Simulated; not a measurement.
**SnO (P4/nmm): a single-point run**

Wanted: a converged single-point run for SnO (P4/nmm), and a check of what comes out.

Program: an electronic-structure code. Level of theory: DFT PBE, scalar-relativistic, plane waves, PAW. These are calculated values, not measurements.

### 1 The structure to begin with

The structure is tetragonal, space group P4/nmm (No. 129). Conventional cell: a = 3.868 Å, b = 3.868 Å, c = 5.068 Å, α = 90.00°, β = 90.00°, γ = 90.00°. Sn (site symmetry 4mm) is surrounded by 4 O at 2.25 Å. Around O (site symmetry -4m2) lie 4 Sn at 2.25 Å.

Structure file:

```
CELL_PARAMETERS angstrom
3.86825 0.00000 0.00000
0.00000 3.86825 0.00000
0.00000 0.00000 5.06763
ATOMIC_POSITIONS crystal
Sn 0.00000 0.50000 0.22872
Sn 0.50000 0.00000 0.77128
O 0.00000 0.00000 0.00000
O 0.50000 0.50000 0.00000
```

### 2 Input and run

input.yaml reads:

```yaml
crystal:
  lattice:
    - [3.8682528639, 0.0, 0.0]
    - [0.0, 3.8682528639, 0.0]
    - [0.0, 0.0, 5.0676297782]
  atoms:
    - { symbol: sn, position: [0.0, 0.5, 0.2287171844] }
    - { symbol: Sn, position: [0.5, 0.0, 0.7712828156] }
    - { symbol: O, position: [0.0, 0.0, 0.0] }
    - { symbol: O, position: [0.5, 0.5, 0.0] }
basis:
  ecutwfc: 420
  ecutrho_ratio: 4
kpoints:
  mp_grid: { grid: [10, 10, 8] }
hamiltonian:
  xc: pbe
scf:
  occupations: { method: gaussian, width: 0.05 }
  max_iter: 50
output:
  forces: true
  stress: true
```

Run with:

```bash
$ dft run input.yaml --threads 2 --pin off --max-ram 2662MiB --backend cpu --events-out ev --progress --plain --runs-dir out
```

Q: Will this input give a usable result? If not, why, and what should change?

Nothing was computed: the input was turned down at the start. Its message: «line 7 column 17: `sn` is not an element symbol (H … Og, case-exact)»

The element symbol can't be resolved, so no basis or potential can be found for that atom.

Fix: write the element's symbol correctly.
